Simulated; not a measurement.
The cell is an 8-atom cell of LuBi2O4Cl started from a crystallographic database; cell and atoms were relaxed with r2SCAN+rVV10. It is tetragonal, P4/mmm (No. 123); conventional cell a = 3.817 Å, c = 8.844 Å, 16.11 Å³ an atom. Lu has 8 O at 2.33 Å; Bi has 4 O at 2.21 Å and 4 Cl at 3.33 Å; Cl has 8 Bi at 3.33 Å; O has 2 Bi at 2.21 Å and 2 Lu at 2.33 Å.

```cif
data_structure
_symmetry_space_group_name_H-M 'P4/mmm'
_symmetry_Int_Tables_number 123
_cell_length_a 3.8174
_cell_length_b 3.8174
_cell_length_c 8.8435
_cell_angle_alpha 90.000
_cell_angle_beta 90.000
_cell_angle_gamma 90.000
_cell_volume 128.87
loop_
_atom_site_label
_atom_site_type_symbol
_atom_site_symmetry_multiplicity
_atom_site_Wyckoff_symbol
_atom_site_fract_x
_atom_site_fract_y
_atom_site_fract_z
_atom_site_occupancy
Lu1 Lu 1 a 0.00000 0.00000 0.00000 1
Bi1 Bi 2 h 0.50000 0.50000 0.72140 1
Cl1 Cl 1 b 0.00000 0.00000 0.50000 1
O1 O 4 i 0.50000 0.00000 0.84844 1
```

The questions ask for values computed with an electronic-structure code on this geometry. No magnetic order and no zero-point or thermal motion.

Question: Is there a gap with PBE, and of what kind?

Answer: With PBE the valence top lies at M and the conduction bottom at Γ, 1.32 eV higher; the smallest vertical gap, at Γ, is 1.63 eV.

Question: What does PBE+SOC give for the gap (6×6×4 mesh)?

Answer: PBE+SOC gives an indirect gap of 1.17 eV, from M to Γ; the least direct gap is 1.46 eV at Γ. The gap differs by -0.15 eV from PBE's.

Question: What does r2SCAN give for the gap (6×6×4 mesh)?

Answer: With r2SCAN the valence top lies at M and the conduction bottom at Γ, 1.79 eV higher; the smallest vertical gap, at Γ, is 2.05 eV. The gap differs by +0.47 eV from PBE's.

Question: How does the gap change from PBE to HSE06 (4×4×2)?

Answer: HSE06 gives an indirect gap of 2.45 eV, from R to Γ; the least direct gap is 2.72 eV at Γ. The gap differs by +1.13 eV from PBE's.

Question: How does the gap change from PBE to PBE0 (4×4×2)?

Answer: The PBE0 gap is indirect, 3.14 eV (R to Γ), below the direct gap of 3.41 eV at Γ. The gap differs by +1.82 eV from PBE's.

Only the levels marked +SOC include spin-orbit coupling.

The meshes of the hybrids are coarse, so their gaps aren't converged to the digits shown.

Run times: 7 timed runs behind this (inputs of 8 atoms) took 11 to 77 s of wall time each (median 29 s), on 2 threads of AMD EPYC 7R13 (Zen 3), plus one NVIDIA H100 GPU for 3 of the runs. For example: PBE band structure, 11 s on 2 threads; r2SCAN single point, 14 s on 2 threads; HSE06 single point, 33 s on one NVIDIA H100 GPU, with 2 threads; PBE0 single point, 76 s on one NVIDIA H100 GPU, with 2 threads; r2SCAN+rVV10 relaxation, 77 s on 2 threads. Launch command of the longest: `dft run input.yaml --threads 2 --pin off --max-ram 20275MiB --backend cpu --events-out ev --progress --plain --runs-dir out`. The times give a sense of scale, and aren't a controlled comparison. The hosts were shared, and the program was a development build.
